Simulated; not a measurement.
Fe$_{3}$Si: converged, but where?

System: Fe$_{3}$Si, a measured crystal structure (space group Fm-3m, primitive cell doubled); the cell holds 8 atoms. Source: COD entry 9015475; it may be a high-temperature, high-pressure or metastable form.

The calculation used DFT, r2SCAN, PAW, plane waves, scalar-relativistic in a development build ahead of 0.2.0.

```yaml
crystal:
  lattice:
    - [0.0, 2.831, 2.831]
    - [5.662, 0.0, 5.662]
    - [2.831, 2.831, 0.0]
  atoms:
    - { symbol: Fe, position: [0.5, 0.25, 0.5], spin: 4.0 }
    - { symbol: Fe, position: [0.5, 0.75, 0.5], spin: 4.0 }
    - { symbol: Fe, position: [0.25, 0.125, 0.25], spin: -4.0 }
    - { symbol: Fe, position: [0.25, 0.625, 0.25], spin: -4.0 }
    - { symbol: Fe, position: [0.75, 0.375, 0.75], spin: 4.0 }
    - { symbol: Fe, position: [0.75, 0.875, 0.75], spin: 4.0 }
    - { symbol: Si, position: [0.0, 0.0, 0.0] }
    - { symbol: Si, position: [0.0, 0.5, 0.0] }
magnetization:
  spin_polarized: true
hamiltonian:
  xc: r2scan
  pseudopotentials: { kind: paw }
basis:
  ecutwfc: 500
kpoints:
  mp_grid: { grid: [5, 3, 5] }
scf:
  occupations: { method: fermi_dirac, width: 0.1 }
  lower_state_search: "off"
output:
  forces: true
  stress: true
```

Command:
```sh
dft run input.yaml --threads 2 --pin off --max-ram 5120MiB --backend cpu --events-out ev --progress --plain --runs-dir out
```

Wall time and machine: 6 min on 2 threads of Arm Neoverse V2, with other jobs on the host, peak memory 1.5 GiB.

The end of the output:

```
SCF converged after 39 iterations
Magnetization: 13.5994 μB (58.7997 up, 45.2003 down)
Absolute magnetization: 15.2994 μB (∫|ρ↑−ρ↓|, with the PAW one-centre terms)
Spin contamination: 0.4537 ħ² per cell (⟨S²⟩ above its minimum at these occupations)
Per-site moments (μB) at R_I (Å): [(2.6798, 1.0113), (2.6798, 1.0113), (2.2470, 1.0113), (2.2470, 1.0113), (2.2470, 1.0113), (2.2470, 1.0113), (-0.0925, 1.0113), (-0.0925, 1.0113)]
Free energy (F): -28195.204265 eV
Harris-Foulkes:  -28195.204265 eV  (|F-HF|=1.27e-9)
Internal energy: -28195.004672 eV  (E = F + TS)
E sigma→0 (E₀):  -28195.104468 eV
Entropy (-TS):   -0.199593 eV (-24.949 meV/atom)
Fermi energy:    17.593554 eV
--- Forces (eV/Å), atoms counted from 1 ---
  atom   1  Fe    -0.00000019    -0.00000021    -0.00000019
  atom   2  Fe    -0.00000019    -0.00000021    -0.00000019
  atom   3  Fe    -0.00735638     0.01083678    -0.00735638
  atom   4  Fe    -0.00735638     0.01083678    -0.00735638
  atom   5  Fe     0.00735616    -0.01083634     0.00735616
  atom   6  Fe     0.00735616    -0.01083634     0.00735616
  atom   7  Si    -0.00000005     0.00000030    -0.00000005
  atom   8  Si    -0.00000005     0.00000030    -0.00000005
--- Stress (GPa, compression-positive) ---
       -3.090606       0.059191       0.179263
        0.059190      -2.926868       0.059190
        0.179263       0.059191      -3.090606
  P = ⅓ Tr σ = -3.0360 GPa (-30.360 kbar)
```

The mesh has less symmetry than the lattice, which lowers the symmetry of the run.

r2SCAN tends to overstate moments and magnetic energies in itinerant metals.

Site moments are taken inside atomic spheres and don't add up to the total.

Has the SCF ended in the lowest solution? If not, by how much is it too high?

As far as the runs go, yes: it is the lowest of 4 states reached by 14 converged runs, and the next lies 69.4 meV/atom higher (antiferromagnetic, site moments Fe1 2.72, Fe2 -2.72, Fe3 1.84, Fe4 -1.84, Fe5 1.84, Fe6 -1.84 μB, total 0.00 μB per cell, no gap on the k-mesh). That doesn't prove a ground state. This multiple of the primitive cell fits some opposed orders; other multiples fit others. Only collinear orders within this cell were tried; the true ground state may need a larger cell. Sign patterns typed on Fe1 Fe2 Fe3 Fe4 Fe5 Fe6: ++++++, ++----, +-+-+-, ++--++, 000+00; other orders that fit weren't typed.
